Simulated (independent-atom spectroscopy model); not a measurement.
Neutron scattering length density of SrAl₂S₄

Material: SrAl₂S₄, density 2.707 g/cm³ (from a DFT-relaxed cell). Computed from tabulated neutron scattering lengths and cross sections; absorption goes as the wavelength, and magnetic scattering is left out.

Wavelength 2.36 Å.

| Property | Result |
| --- | --- |
| Scattering length density | 1.53 × 10⁻⁶ Å⁻² |
| Critical q | 0.00877 Å⁻¹ |
| Absorption coefficient | 0.0306 cm⁻¹ |
| Incoherent coefficient | 0.000631 cm⁻¹ |
| N × coherent cross section (no crystal structure) | 0.0801 cm⁻¹ |
| 1/e length, absorption and incoherent | 320 mm |
| X-ray scattering length density at Cu Kα (rₑNΣf₁, Henke) | 22.0 × 10⁻⁶ Å⁻² |
